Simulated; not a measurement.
ZnS$_{2}$ (Pa-3) at 3 levels of theory

One geometry, relaxed with PBE; plane waves with PAW potentials, scalar-relativistic. No spin polarisation. Gaps are the least over mesh and band path; pressure is positive in compression.

```cif
data_structure
_symmetry_space_group_name_H-M 'P 1'
_symmetry_Int_Tables_number 1
_cell_length_a 5.9988
_cell_length_b 5.9988
_cell_length_c 5.9988
_cell_angle_alpha 90.000
_cell_angle_beta 90.000
_cell_angle_gamma 90.000
_cell_volume 215.87
loop_
_atom_site_label
_atom_site_type_symbol
_atom_site_fract_x
_atom_site_fract_y
_atom_site_fract_z
_atom_site_occupancy
Zn1 Zn 0.50000 0.50000 0.00000 1
Zn2 Zn 0.50000 0.00000 0.50000 1
Zn3 Zn 0.00000 0.50000 0.50000 1
Zn4 Zn 0.00000 0.00000 0.00000 1
S1 S 0.10047 0.89953 0.39953 1
S2 S 0.89953 0.39953 0.10047 1
S3 S 0.39953 0.10047 0.89953 1
S4 S 0.60047 0.60047 0.60047 1
S5 S 0.89953 0.10047 0.60047 1
S6 S 0.10047 0.60047 0.89953 1
S7 S 0.60047 0.89953 0.10047 1
S8 S 0.39953 0.39953 0.39953 1
```

| level | cutoff (eV) | k mesh | gap (eV) | pressure (GPa) |
| --- | --- | --- | --- | --- |
| PBE | 420 | 6×6×6 | 1.39 | 0.0 |

Task: What comes out on the same cell with r2SCAN, LDA?

Result:
```json
{"level": "r2SCAN", "cutoff (eV)": "500", "k mesh": "6×6×6", "gap (eV)": "1.80", "pressure (GPa)": "-2.1"}
{"level": "LDA", "cutoff (eV)": "420", "k mesh": "6×6×6", "gap (eV)": "1.22", "pressure (GPa)": "-6.4"}
```

It was relaxed from a Materials Project cell.

Wall-clock times with 12 atoms in the input, where recorded: PBE single point, 92 s; LDA single point, 1.8 min; PBE cell relaxation, 2 min; r2SCAN single point, 2.9 min. They ran on one thread of Intel Xeon Platinum 8259CL (Skylake/Cascade Lake). Each time covers all that its run computed. The hosts were shared with other jobs. The program was a development build.
